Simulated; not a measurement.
# YNiC2 (Amm2): a series of runs, part 2 of 2

Earlier steps stand in the parts before.

**3. Band structure, PBE, non-collinear spin, ferromagnetic start, spin-orbit coupling**

input.yaml reads:

```yaml
crystal:
  lattice:
    - [3.61051776, 0.0, 0.0]
    - [0.0, 2.24279581, 2.99123466]
    - [0.0, -2.24279581, 2.99123466]
  atoms:
    - { symbol: "Y", position: [0.0, 0.00313647, 0.00313647] }
    - { symbol: Ni, position: [0.5, 0.61343209, 0.61343209], spin: 1.0, spin_axis: [1.0, 0.0, 0.0] }
    - { symbol: C, position: [0.5, 0.15059106, 0.45584038] }
    - { symbol: C, position: [0.5, 0.45584038, 0.15059106] }
hamiltonian:
  xc: pbe
  pseudopotentials: { kind: paw_fr }
magnetization:
  noncollinear: true
  spin_orbit: true
kpoints:
  mp_grid: { grid: [5, 6, 6] }
  band_path:
    path:
      - [[0.0, 0.0, 0.0], [0.0, 0.3905460071, -0.3905460071], [0.0, 0.0, -0.5], [-0.5, 0.0, -0.5], [-0.5, 0.3905460071, -0.3905460071], [-0.5, 0.0, 0.0], [0.0, 0.0, 0.0], [0.0, -0.5, -0.5], [0.0, -0.3905460071, -0.6094539929], [-0.5, -0.3905460071, -0.6094539929], [-0.5, -0.5, -0.5], [0.0, -0.5, -0.5]]
      - [[-0.5, 0.0, 0.0], [-0.5, -0.5, -0.5]]
    npoints: 14
scf:
  occupations: { method: fermi_dirac, width: 0.05 }
  n_extra_bands: 10
output:
  forces: true
  stress: true
  eigenvalues: true
  fatbands: true
```

Potentials or basis: built-in PAW.

Started as:

```console
dft run input.yaml --threads 2 --pin off --max-ram 5632MiB --backend cpu --events-out ev --progress --plain --runs-dir out
```

Log:

```text
Warning: output.stress: scf.convergence.dr2_threshold = 1e-7 eV (the SCF's general default) is looser than the 4e-10 eV advised for a printed stress (1e-10 eV for each atom of the cell: 4). What an SCF threshold leaves in a stress goes as its square root, and in the free energy as the threshold itself, and one threshold admits the most on a small cell: of the crystals measured, under no hybrid functional and no lock of the moments, on runs that ended without the residual-converged pass, on stresses that held no estimate of that error, the worst erred by over 100 MPa in a component at 1e-7 eV an atom and by under 5 at 1e-10. Set scf.convergence.dr2_threshold to 4e-10 eV or tighter. The threshold is an SCF's pass mark: one that does not reach it within its budget of iterations ends unconverged, or closes short of it on a stop that the run arms, and scf.convergence.dr2_threshold's page says what that costs each kind of run
Warning: RAYON_NUM_THREADS=2 ignored (pool sized by the plan → 2); use --threads N
scf.n_extra_bands = 10 over 37 filled bands (N_el = 37.0): the run solves 47 bands
Engine: dft, x86_64-unknown-linux-gnu
Pseudopotentials: kind: paw_fr
Pseudopotential: Y, paw_fr, valence charge 11, recommended cutoff 420 eV (normal), Y.paw#standard-fr
Pseudopotential: Ni, paw_fr, valence charge 18, recommended cutoff 420 eV (normal), Ni.paw#standard-fr
Pseudopotential: C, paw_fr, valence charge 4, recommended cutoff 420 eV (normal), C.paw#standard-fr
Functional definition: PBE
  parameter kappa = 0.804
  parameter beta = 0.06672455060314922
  exchange = pbe_x(kappa = kappa, mu = beta*pi^2/3)
  correlation = pbe_c(beta = beta)
Crystal: 4 atoms, lattice volume = 48.444 Å³
Basis set: ecut = 420 eV, 955 PW (Γ), exchange–correlation on 50×50×50 points (8 copies of the dense FFT grid, shifted against one another)
Bands: 47, of which v1, the nominal top of the filled ones, is band 37 counted from 1 (36 counted from 0)
Symmetry: 2 space group operations + 2 with time reversal
Magnetic group: BNS 38.190 (UNI 288), of the structure as read, at distance tolerance 3.6e-5 Å
k-points: 63 of 180 (time reversal used)
Projection manifold: j_resolved (fully-relativistic pseudo-atomic orbitals)
Non-local potential: Y, projectors of the file, l = 0: 3, l = 1: 4, l = 2: 4, l = 3: 2
Non-local potential: Ni, projectors of the file, l = 0: 3, l = 1: 4, l = 2: 6, l = 3: 2
Non-local potential: C, projectors of the file, l = 0: 2, l = 1: 4, l = 2: 2
PAW form: soft (Blöchl's): semilocal exchange-correlation on the pseudo side does not see the compensation charge
PAW one-centre angular grid: Y, 590 points (default); XC on 64 Gauss nodes
PAW one-centre angular grid: Ni, 590 points (default); XC on 64 Gauss nodes
PAW one-centre angular grid: C, 110 points (default); XC on 64 Gauss nodes
[... 25 lines left out ...]
SCF iter  18: F=-10192.690441 eV  HF=-10192.690441 eV  |F-HF|=2.36e-11  |Δ(HF+E_count)|=  2.46e-10  Δρ=3.13e-7  dr2=4.61e-11  dr2_m=2.14e-12  ethr=1.00e-12  |M|=8.90e-7 ∫|m|=3.15e-6 μB  |m|>n=0.0e0 m-floor=0.0e0 τ_xc=2.3e-14 mc-row=0.0e0  ⟨swp⟩=2.0  Hψ=5538  notcnv=0
WARN: the starting moments were not kept: the SCF closed with an absolute magnetisation of 3.1e-6 μB, where they sum to 1 μB in size (1 site). That is at most 0.1 of that sum. Measured as dr2_m measures the in/out step, that magnetisation stands 2.4e-12 eV from none, at or under the dr2_threshold of 1.0e-7 eV: it is no larger than a step whose dr2_m would equal this threshold. The system may hold no moment; this SCF shows only that its start led to no more than that. To try another start: raise the starting moments (crystal.atoms[].spin, magnetization.per_species, magnetization.initial_magnetization, or on a non-collinear deck that types none of these the spinor_matrix: blocks that start its atoms; where the total moment is fixed, keep their sum and leave initial_magnetization as it is; typed ones take the place of any that the run laid by itself, positive ones on a crystal's lanthanoids without a Hubbard term where scf.initial_density.shell_occupations: [] is typed) or, if the notice of its spin-set hold's release reads "site moments contracting" or "site moments show no strong build", lengthen the hold (scf.mixing.spin_hold: { on: { confirm: 4 } }). Each may lead to a state that holds a moment. A second SCF, from the converged charge density, with the starting moments and any scf.initial_density.shell_occupations laid on it anew, would have followed, and was not run: the deck does not ask for one (magnetization.retry_lost_moments is false, the default). To let it run, set magnetization.retry_lost_moments: true and run the deck again, where that key's refused combinations let it; where memory then withholds it, that run's warning says so.
SCF 1 converged in 18 iterations: F = -10192.690441 eV  dr2 = 4.61e-11
NSCF: frozen V_eff on 170 k-points
SCF converged after 18 iterations
Magnetization: |M| = 0.0000 μB,  M = (-0.0000, -0.0000, -0.0000) μB
Absolute magnetization: 0.0000 μB (∫|m|, with the PAW one-centre terms)
  site 0: m = (-0.0000, -0.0000, -0.0000) μB, |m| = 0.0000 μB  (R = 1.09 Å)
  site 1: m = (+0.0000, -0.0000, +0.0000) μB, |m| = 0.0000 μB  (R = 0.80 Å)
  site 2: m = (+0.0000, -0.0000, -0.0000) μB, |m| = 0.0000 μB  (R = 0.56 Å)
  site 3: m = (+0.0000, -0.0000, -0.0000) μB, |m| = 0.0000 μB  (R = 0.56 Å)
Free energy (F): -10192.690441 eV
Harris-Foulkes:  -10192.690441 eV  (|F-HF|=2.36e-11)
Internal energy: -10192.678491 eV  (E = F + TS)
E sigma→0 (E₀):  -10192.684466 eV
Entropy (-TS):   -0.011950 eV (-2.987 meV/atom)
Fermi energy:    14.006203 eV
--- Per-component energies (eV) ---
  E_band       = -406.231578
  E_kinetic    = 768.295075
  E_local      = -5243.219808  (includes V_loc(G=0)·N_el)
  E_nonlocal   = 735.261919
  E_hartree    = 2175.346603
  E_xc         = -356.903917
  E_vxc        = -431.137937  (∫ρ·V_xc dr)
  E_paw        = -4651.083451  (= ΣΔE_a)
  E_vpaw       = -586.124048  (= ΣTr[D̂ρ^β])
  E_aug_tail   = 0.000529  (compensation charges beyond the density's cutoff)
  E_ewald      = -3620.375441
  E_smearing   = -0.011950  (= −TS)
  E_closure    = -0.000000  (closes the sum)
  Σ components = -10192.690441   (vs F -10192.690441, Δ=0.00e0)
--- Forces (eV/Å), atoms counted from 1 ---
  atom   1  Y      0.00000000     0.00000000    -0.00843324
  atom   2  Ni     0.00000000     0.00000000     0.09464666
  atom   3  C      0.00000000     0.00365559    -0.04310692
  atom   4  C      0.00000000    -0.00365559    -0.04310692
  max |Σ_I F_I| component: 4.34e-7 eV/Å
--- Stress (GPa, compression-positive) ---
        1.043820       0.000000       0.000000
        0.000000       2.718846       0.000000
        0.000000       0.000000       2.511716
  P = ⅓ Tr σ = 2.0915 GPa (20.915 kbar)
--- Band table (eV; the first three rows and the last of 63) ---
  k-point 0: bands = ["-90.0215", "-90.0215", "-51.9285", "-51.9285", "-49.8725", "-49.8725", "-49.5282", "-49.5282", "-28.5570", "-28.5570", "-9.5142", "-9.5142", "-8.1091", "-8.1091", "-8.0472", "-8.0472", "-1.9267", "-1.9267", "5.5732", "5.5732", "7.1925", "7.1925", "8.6621", "8.6621", "9.9240", "9.9240", "10.4870", "10.4871", "11.3167", "11.3167", "11.6575", "11.6575", "11.9568", "11.9568", "12.7765", "12.7765", "14.4394", "14.4394", "14.4526", "14.4526", "15.8562", "15.8562", "17.5392", "17.5392", "17.6529", "17.6529", "17.7196"]
  k-point 1: bands = ["-90.0215", "-90.0215", "-51.9286", "-51.9285", "-49.8727", "-49.8725", "-49.5282", "-49.5281", "-28.5529", "-28.5529", "-9.5378", "-9.5304", "-8.1369", "-8.1355", "-8.0792", "-8.0686", "-1.7744", "-1.7671", "5.2424", "5.2486", "7.3612", "7.3700", "8.9420", "8.9522", "9.6795", "9.6834", "10.6343", "10.6348", "11.3287", "11.3648", "11.3965", "11.4090", "11.6689", "11.6690", "12.4991", "12.5737", "14.3116", "14.3396", "15.1888", "15.2163", "15.7909", "15.7927", "17.4656", "17.4811", "17.5677", "17.6054", "17.9471"]
  k-point 2: bands = ["-90.0215", "-90.0215", "-51.9287", "-51.9286", "-49.8728", "-49.8727", "-49.5282", "-49.5282", "-28.5446", "-28.5446", "-9.5827", "-9.5752", "-8.2361", "-8.2270", "-8.0752", "-8.0726", "-1.4497", "-1.4423", "4.6929", "4.6946", "7.7625", "7.7641", "9.2388", "9.2567", "9.2675", "9.2677", "10.4528", "10.4604", "10.9390", "10.9406", "11.4182", "11.4319", "11.7921", "11.8117", "12.3646", "12.3970", "14.2335", "14.2567", "15.4923", "15.5049", "16.1167", "16.1170", "17.4836", "17.4860", "17.8666", "17.8982", "18.3948"]
  k-point 62: bands = ["-90.0215", "-90.0215", "-51.9288", "-51.9286", "-49.8728", "-49.8725", "-49.5289", "-49.5288", "-28.5263", "-28.5263", "-9.6718", "-9.6600", "-8.3696", "-8.3531", "-8.0773", "-8.0617", "-1.2764", "-1.2626", "5.2176", "5.2295", "7.8437", "7.8636", "8.1880", "8.2251", "8.3433", "8.3674", "10.7986", "10.8305", "10.9092", "10.9134", "11.4259", "11.4896", "12.0029", "12.0565", "12.8843", "12.9096", "13.1785", "13.2176", "15.4325", "15.5297", "17.1099", "17.1270", "17.6584", "17.7072", "18.8689", "18.8736", "19.3016"]
```

Wall time 34 s (2 threads of Intel Xeon 6975P-C (Granite Rapids), shared host); peak memory 0.71 GiB.

Results:

```yaml
Free_energy: -10192.6904 eV
Pressure: 2.1 GPa
Largest_force: 0.095 eV/Å
Band_gap_on_the_k_mesh: none (metal or under the smearing width)
Net_moment: 0.00 μB per cell
Absolute_moment: 0.00 μB per cell
```

Forces in eV/Å, atoms in the order of the input:
```
Y    0.000  0.000 -0.008
Ni   0.000  0.000  0.095
C    0.000  0.004 -0.043
C    0.000 -0.004 -0.043
```

Stress tensor (GPa, compression positive):
```
1.04 0.00 0.00
0.00 2.72 0.00
0.00 0.00 2.51
```

Levels at the corners of the path, in eV from the Fermi level:
| point | band 32 | band 33 | band 34 | band 35 | band 36 | band 37 | band 38 | band 39 | band 40 | band 41 |
| --- | --- | --- | --- | --- | --- | --- | --- | --- | --- | --- |
| Γ | -2.35 | -2.05 | -2.05 | -1.23 | -1.23 | 0.43 | 0.43 | 0.45 | 0.45 | 1.85 |
| X | -2.95 | -2.52 | -2.49 | -1.18 | -1.13 | 0.58 | 0.59 | 1.76 | 1.78 | 2.51 |
| S | -2.61 | -2.06 | -2.06 | -1.57 | -1.57 | 0.18 | 0.18 | 1.27 | 1.27 | 2.50 |
| R | -2.60 | -1.89 | -1.89 | -1.48 | -1.48 | -0.99 | -0.99 | 2.49 | 2.49 | 2.76 |
| A | -2.48 | -1.87 | -1.80 | -1.72 | -1.70 | -0.54 | -0.48 | 1.77 | 1.79 | 3.62 |
| Z | -2.62 | -1.84 | -1.84 | -0.73 | -0.73 | -0.67 | -0.67 | 0.06 | 0.06 | 1.76 |
| Γ | -2.35 | -2.05 | -2.05 | -1.23 | -1.23 | 0.43 | 0.43 | 0.45 | 0.45 | 1.85 |
| Y | -3.18 | -2.26 | -2.26 | -1.17 | -1.17 | 1.36 | 1.36 | 1.71 | 1.71 | 2.81 |
| X1 | -2.95 | -2.52 | -2.49 | -1.18 | -1.13 | 0.58 | 0.59 | 1.76 | 1.78 | 2.51 |
| A1 | -2.48 | -1.87 | -1.80 | -1.72 | -1.70 | -0.54 | -0.48 | 1.77 | 1.79 | 3.62 |
| T | -2.26 | -1.80 | -1.80 | -1.57 | -1.57 | -0.68 | -0.68 | 1.88 | 1.88 | 4.31 |
| Y | -3.18 | -2.26 | -2.26 | -1.17 | -1.17 | 1.36 | 1.36 | 1.71 | 1.71 | 2.81 |
| Z | -2.62 | -1.84 | -1.84 | -0.73 | -0.73 | -0.67 | -0.67 | 0.06 | 0.06 | 1.76 |
| T | -2.26 | -1.80 | -1.80 | -1.57 | -1.57 | -0.68 | -0.68 | 1.88 | 1.88 | 4.31 |

Moments on the atoms (μB; x, y, z):
```
Y   0.00 0.00 0.00
Ni  0.00 0.00 0.00
C   0.00 0.00 0.00
C   0.00 0.00 0.00
```

Caveat: the starting moments weren't kept; the thresholds are loose for stress.
